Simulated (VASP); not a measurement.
Crystal: PdPt.

```xyz
2
Lattice="1.3834 0.7987 4.5604 -1.3834 0.7987 4.5604 0.0000 -1.5974 4.5604" Properties=species:S:1:pos:R:3 pbc="T T T"
Pt    0.0000    0.0000    6.8406
Pd    0.0000    0.0000    0.0000
```

The cell comes from a database or a generator and needn't be the stable form of this composition.

```yaml
Program: VASP 6.6.1
Task: relaxation of cell and atoms
Functional: RPBE
Potentials_or_basis: VASP PAW PBE potentials, release 64 (Pt, Pd)
Cutoff: 600 eV
k_mesh: 11 × 11 × 11
Occupations: fermi-dirac, width 0.05 eV
Spin: no spin polarisation
```

At the start: pressure 8.4 GPa; volume 15.12 Å³/atom.

Where does the relaxation end?

Over 9 steps the energy falls by 15.6 meV/atom and the volume is 15.73 Å³/atom (+4.0 %); space group R-3m (No. 166, to 0.05 Å).

Step by step:
```csv
step,energy change (eV),largest force (eV/Å),pressure (GPa),volume (Å³)
1,0.0000,0.0000,8.40,30.23
2,0.0596,0.0000,-11.28,33.83
3,-0.0311,0.0000,-0.17,31.49
4,-0.0311,0.0000,-0.03,31.46
5,-0.0311,0.0000,0.12,31.44
6,-0.0312,0.0000,0.14,31.44
7,-0.0312,0.0000,0.14,31.43
8,-0.0312,0.0000,-0.23,31.50
9,-0.0313,0.0000,0.01,31.45
```

Final structure:
```yaml
crystal:
  lattice:
    - [1.40471, 0.81101, 4.60155]
    - [-1.40471, 0.81101, 4.60155]
    - [0.00000, -1.62202, 4.60155]
  atoms:
    - { symbol: Pt, position: [0.50000, 0.50000, 0.50000] }
    - { symbol: Pd, position: [0.00000, 0.00000, 0.00000] }
```

Caveat: the PAW data sets were made with another functional, which shifts forces and pressure a little.

The RPBE cell relaxation behind this (2 atoms in its input) took 21 min (wall time) on one MPI rank of AMD EPYC 7R43 (Zen 3). Launch command: `mpirun -np 1 vasp_std > vasp.out`. The host was shared, so the time is rough.
